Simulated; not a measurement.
ScGa3:

```xyz
4
Lattice="4.0950 0.0000 0.0000 0.0000 4.0950 0.0000 0.0000 0.0000 4.0950" Properties=species:S:1:pos:R:3 pbc="T T T"
Ga    2.0475    2.0475    0.0000
Ga    2.0475    0.0000    2.0475
Ga    0.0000    2.0475    2.0475
Sc    0.0000    0.0000    0.0000
```

Program: an electronic-structure code. Alike in all runs: task band structure; potentials or basis built-in PAW; no spin polarisation; cell as given; k mesh 4 × 4 × 4; smearing fermi-dirac 0.05 eV; the mesh is coarse, so values aren't converged.

Task: Order these runs on this cell by their pressure, lowest first.
A. level PBEsol; cutoff (eV) 420
B. level r2SCAN; cutoff (eV) 500
C. level LDA; cutoff (eV) 420

Result: C (-4.5 GPa), A (-1.5 GPa), B (0.2 GPa).

Caveats: all runs use coarse meshes; the PAW data sets come from PBE, with cores solved anew for the run's functional, which leaves a small shift of forces and pressure.

Wall times with 4 atoms in the input: PBEsol band structure, 2.7 s; LDA band structure, 4.1 s; r2SCAN band structure, 5.1 s. They ran on 2 threads of Arm Neoverse V2. This isn't a like-for-like benchmark. The hosts were shared, and the program was a development build.
